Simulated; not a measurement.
A plane-wave DFT run (scalar-relativistic PAW potentials unless the input names others): input and command.

```yaml
crystal:
  lattice:
    - [3.6463723539, 0.0, 0.0]
    - [-1.823186177, 3.1578510902, 0.0]
    - [0.0, 0.0, 6.0390230712]
  atoms:
    - { symbol: Cu, position: [0.6666666667, 0.3333333333, 0.8719532065] }
    - { symbol: Cu, position: [0.3333333333, 0.6666666667, 0.3719532065] }
    - { symbol: Cl, position: [0.6666666667, 0.3333333333, 0.5030467935] }
    - { symbol: Cl, position: [0.3333333333, 0.6666666667, 0.0030467935] }
basis:
  ecutwfc: "80 eV"
kpoints:
  mp_grid: { grid: [12, 12, 6] }
hamiltonian:
  xc: pbe
scf:
  occupations: { method: gaussian, width: 0.02 }
  max_iter: 100
output:
  forces: true
  eigenvalues: true
  stress: true
```

```bash
dft run input.yaml --threads 1 --pin off --max-ram 2560MiB --backend cpu --events-out ev --progress --plain --runs-dir out
```

Abridged log:
```
Pseudopotentials: kind: paw
Pseudopotential: Cu, paw, valence charge 19, recommended cutoff 420 eV (normal)
Pseudopotential: Cl, paw, valence charge 7, recommended cutoff 420 eV (normal)
Functional definition: PBE
Crystal: 4 atoms, lattice volume = 69.538 Å³
Basis set: ecut = 80 eV, 111 PW (Γ), exchange–correlation on 24×24×36 points (8 copies of the dense FFT grid, shifted against one another)
Bands: 32, of which v1, the nominal top of the filled ones, is band 26 counted from 1 (25 counted from 0)
Symmetry: 12 space group operations
Space group: P63mc (ITA 186), of the structure as read, at distance tolerance 4.1e-5 Å
k-points: 76 of 864 (time reversal used)
Initial density: superposition of atomic densities (neutral atoms: chi_scale 0, normalization atom), corrected by the library's trained network
Initial wavefunctions: pseudopotential atomic-orbital guess
Functional: x = pbe(κ = 0.804, μ = 0.21951497), c = pbe(β = 0.06672455)
SCF iter   1: F=—  HF=-14629.092795 eV  |F-HF|=—  |Δ(HF+E_count)|=         —  Δρ=2.27e0  dr2=2.24e3  ethr=1.77e-3  ⟨swp⟩=1.0  Hψ=8622  notcnv=0
SCF iter   2: F=—  HF=-13315.625284 eV  |F-HF|=—  |Δ(HF+E_count)|=    1.31e3  Δρ=5.18e-1  dr2=1.34e2  ethr=1.77e-3  ⟨swp⟩=4.8  Hψ=12352  notcnv=0  defer=113
SCF iter   3: F=—  HF=-13257.426793 eV  |F-HF|=—  |Δ(HF+E_count)|=    5.82e1  Δρ=1.22e-1  dr2=6.52e0  ethr=1.77e-3  ⟨swp⟩=4.0  Hψ=6358  notcnv=0  defer=135
SCF iter   4: F=—  HF=-13255.801877 eV  |F-HF|=—  |Δ(HF+E_count)|=    1.62e0  Δρ=1.91e-2  dr2=2.83e-1  ethr=1.77e-3  ⟨swp⟩=2.3  Hψ=4631  notcnv=0  defer=75
automatic band count: iteration 4 solves 31 bands in place of 32: the levels show a gap, and the empty bands left out lie too high to hold charge; the band table lists the bands solved (type scf.n_extra_bands for more)
SCF iter   5: F=—  HF=-13255.794712 eV  |F-HF|=—  |Δ(HF+E_count)|=   7.16e-3  Δρ=2.73e-3  dr2=4.69e-3  ethr=5.45e-4  ⟨swp⟩=2.1  Hψ=3617  notcnv=0  defer=75
SCF iter   6: F=—  HF=-13255.793080 eV  |F-HF|=—  |Δ(HF+E_count)|=   1.63e-3  Δρ=6.59e-4  dr2=3.40e-4  ethr=9.02e-6  ⟨swp⟩=2.0  Hψ=3002  notcnv=0  defer=75
SCF iter   7: F=—  HF=-13255.792917 eV  |F-HF|=—  |Δ(HF+E_count)|=   1.63e-4  Δρ=8.16e-5  dr2=6.22e-6  ethr=6.54e-7  ⟨swp⟩=2.0  Hψ=2540  notcnv=0  defer=75
SCF iter   8: F=—  HF=-13255.776872 eV  |F-HF|=—  |Δ(HF+E_count)|=   1.60e-2  Δρ=7.34e-5  dr2=3.38e-6  ethr=1.20e-8  ⟨swp⟩=2.7  Hψ=4393  notcnv=0  defer=75
SCF iter   9: F=—  HF=-13255.776871 eV  |F-HF|=—  |Δ(HF+E_count)|=   4.51e-7  Δρ=4.17e-5  dr2=1.03e-6  ethr=6.51e-9  ⟨swp⟩=1.0  Hψ=2281  notcnv=0  defer=75
SCF iter  10: F=-13255.776871 eV  HF=-13255.776871 eV  |F-HF|=1.16e-10  |Δ(HF+E_count)|=   1.28e-7  Δρ=1.58e-6  dr2=1.10e-9  ethr=1.92e-10  ⟨swp⟩=7.0  Hψ=9826  notcnv=0
SCF 1 converged in 10 iterations: F = -13255.776871 eV  dr2 = 1.10e-9
SCF converged after 10 iterations
Free energy (F): -13255.776871 eV
Harris-Foulkes:  -13255.776871 eV  (|F-HF|=1.16e-10)
Internal energy: -13255.776871 eV  (E = F + TS)
E sigma→0 (E₀):  -13255.776871 eV
Fermi energy:    10.039280 eV
--- Forces (eV/Å), atoms counted from 1 ---
  atom   1  Cu     0.00000000     0.00000000     1.18216643
  atom   2  Cu     0.00000000     0.00000000     1.18216643
  atom   3  Cl     0.00000000     0.00000000    -1.18434557
  atom   4  Cl     0.00000000     0.00000000    -1.18434557
--- Stress (GPa, compression-positive) ---
     -221.327264       0.000000       0.000000
        0.000000    -221.327264       0.000000
        0.000000       0.000000    -245.990110
  P = ⅓ Tr σ = -229.5482 GPa (-2295.482 kbar)
```

**Question.** What should be changed?

**Answer.** The fault is a cutoff far too low (basis.ecutwfc: 420 → "80 eV", the first being the value of the sound run). Setting it back cures it. The log, from which this was withheld above, says: «Warning: basis.ecutwfc = 80 eV is below the records' recommended 420 eV, and the density's cutoff is lower with it unless basis.ecutrho_ratio is high enough to keep the records' density cutoff: compare with a run at a higher cutoff» The run converged all the same, with an energy at zero smearing 538.7 eV/atom above the reference's, pressure -229.55 GPa, largest force 1.184 eV/Å, gap on the mesh 0.16 eV, so convergence alone doesn't show that an input is right. A reference run on usual settings, whose relaxation ended at this geometry, converged, and the end of its own relaxation has pressure 9.51 GPa, largest force 0.007 eV/Å, gap on the mesh 0.86 eV (its cell was held, or driven to that pressure on purpose).

Time: 2.9 s on 1 thread of Arm Neoverse V2, with other jobs on the host, peak memory 0.28 GiB.